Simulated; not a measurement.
## AlP with Eu replacing Al: gradients before and after relaxing the atoms

Start: a supercell of AlP (zinc blende type, F-43m) built from a structure deposited in the COD (the entry's cell lengths or inner coordinates differ somewhat from later room-temperature determinations), with all atoms left at the host's positions.

Space group F-43m (No. 216); a = 16.3530 Å.

```csv
site,Wyckoff,site symmetry,x,y,z
Eu,4a,-43m,0.0000,0.0000,0.0000
Al2,48h,..m,0.1667,0.0000,0.1667
Al5,16e,.3m,0.3333,0.8333,0.1667
Al9,16e,.3m,0.6667,0.6667,0.3333
Al15,24f,2.mm,0.5000,0.6667,0.5000
P28,16e,.3m,0.0833,0.9167,0.0833
P29,24g,2.mm,0.2500,0.9167,0.2500
P33,48h,..m,0.5833,0.7500,0.4167
P41,16e,.3m,0.4167,0.5833,0.4167
P54,4c,-43m,0.7500,0.2500,0.7500
```

One atom of each set is listed; the run and its k-mesh use a cell of 54 atoms with edges of 11.56, 11.56, 11.56 Å.

The numbers come from a DFT calculation (PBE, plane waves and PAW, scalar-relativistic, collinear spin, 420 eV cutoff, Γ-centred 2×2×2 k-points, Fermi–Dirac smearing 0.01 eV, cell charge -1). Start moments as typed (μB): 7 on each Eu, none on the rest.

The largest force at the start is 4.4 eV/Å. Relaxing the ions at fixed cell moves them by 0.312 Å at most (atom 28, P) and 0.087 Å rms.

```
site  moved (Å)              first shell before               first shell after  V_zz before (10²¹ V/m²)  η before
  Eu      0.000                   4 P at 2.36 Å                   4 P at 2.67 Å                     0.00         –
 Al2      0.036                   4 P at 2.36 Å              4 P at 2.30–2.36 Å                    -0.20      0.66
 Al5      0.006                   4 P at 2.36 Å              4 P at 2.36–2.37 Å                    0.094      0.00
 Al9      0.007                   4 P at 2.36 Å              4 P at 2.36–2.37 Å                    0.042      0.00
Al15      0.004                   4 P at 2.36 Å                   4 P at 2.36 Å                   -0.049      0.62
 P28      0.312  1 Eu at 2.36 Å, 3 Al at 2.36 Å  3 Al at 2.30 Å, 1 Eu at 2.67 Å                    -6.55      0.00
 P29      0.004                  4 Al at 2.36 Å             4 Al at 2.33–2.36 Å                    -0.37      0.38
 P33      0.004                  4 Al at 2.36 Å                  4 Al at 2.36 Å                     0.20      0.11
 P41      0.001                  4 Al at 2.36 Å             4 Al at 2.36–2.37 Å                   -0.063      0.00
```

Problem. What are V_zz and η after the relaxation?

Solution. 

| site | V_zz after | η after | change of V_zz |
| --- | --- | --- | --- |
| Eu | 0.00 | – | 0.00 |
| Al2 | 0.73 | 0.65 | – |
| Al5 | 0.15 | 0.00 | +0.06 |
| Al9 | 0.10 | 0.00 | +0.06 |
| Al15 | -0.068 | 0.72 | -0.02 |
| P28 | -6.37 | 0.00 | +0.18 |
| P29 | -1.71 | 0.12 | -1.34 |
| P33 | 0.11 | 0.86 | -0.09 |
| P41 | -0.091 | 0.00 | -0.03 |

The largest change of V_zz along a kept axis is on P29, from -0.37 to -1.71. In per cent, |V_zz| changes by -3 on P (all sites that start above 2). Where |V_zz| stays above 0.1 and the axes keep their order, η moves most on P29, from 0.38 to 0.12. On P33 V_xx and V_yy change places (or their axes turn by over 50°), so the two values of η hide a larger change. On Al2 the largest principal value lies along another axis in the second run, so the two V_zz can't be compared directly. Other sites without a gradient aren't listed.

The defect repeats with the cell of 54 atoms, so it feels its images: sites between two images don't show the values beside a lone defect, and zeros or small values of η there can come from the images' arrangement. A uniform background compensates the cell's charge. The defect cell has no gap above 0.1 eV on its mesh, so the values can hang on the smearing and the k-mesh. Without spin–orbit coupling the gradients at and beside Eu can be off by some per cent, at some sites by more.
Before: The neighbours have not yet relaxed around the defect (largest force 4.4 eV/Å), so the values at and beside it are those of a strained start, not of the defect in a real crystal.
After: The relaxation keeps the site symmetry -43m of the start, so the impurity can't leave its site; a distortion that would localise the partly filled state isn't explored.

Timing: of two timed runs behind this (inputs of 54 atoms), the shorter took 49 s of wall time and the longer 1.8 min, on 4 threads of Arm Neoverse V2. Launch command: `dft run input.yaml --threads 4 --pin off --max-ram 8192MiB --backend cpu --events-out ev --progress --plain --runs-dir out`. The machines were shared with other jobs. The program was a development build.
